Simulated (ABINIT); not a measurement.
Crystal: TiSi.

```
Ti Si
1.0
     3.79895    0.00000    0.00000
     0.00000    1.80670    2.13948
     0.00000   -1.80670    2.13948
Ti Si
1 1
Direct
  0.00000 0.04484 0.04484
  0.50000 0.55666 0.55666
```

The cell comes from a database or a generator and needn't be the stable form of this composition.

| Quantity | Value |
| --- | --- |
| Program | ABINIT 10.8.3 (patched build) |
| Task | single point |
| Functional | PBEsol |
| Potentials or basis | PseudoDojo NC SR PBEsol v0.4.1 standard |
| Cutoff | 1143 eV |
| k mesh | 7 × 10 × 10 |
| Occupations | fermi-dirac, width 0.05 eV |
| Spin | no spin polarisation |

On this cell: pressure -4.5 GPa; largest force 0.042 eV/Å; band gap on the k mesh none (metal or under the smearing width).

The same run follows on a disturbed copy (atoms moved at random, drawn with an rms of 0.05 Å):

```
CELL_PARAMETERS angstrom
3.79895 0.00000 0.00000
0.00000 1.80670 2.13948
0.00000 -1.80670 2.13948
ATOMIC_POSITIONS crystal
Ti 0.00184 0.04529 0.05944
Si 0.50296 0.55585 0.56563
```

Q: What does the disturbed cell give?

A: The energy (extrapolated to zero smearing) moves by -0.1 meV/atom; pressure -4.5 GPa; largest force 0.067 eV/Å; band gap on the k mesh none (metal or under the smearing width).

Forces in eV/Å, atoms in the order of the input:
```
Ti   0.035  0.050  0.030
Si  -0.035 -0.050 -0.030
```

Stress tensor (GPa, compression positive):
```
-3.90  0.01  0.01
 0.01 -4.22  0.00
 0.01  0.00 -5.47
```

Run times: of two timed runs behind this (PBEsol single point; inputs of 2 atoms), the shorter took 1.9 min of wall time and the longer 6.1 min, on one thread of Arm Neoverse V1. Launch command: `abinit run.abi > log 2>&1`. The hosts were shared with other jobs, which can slow a run.
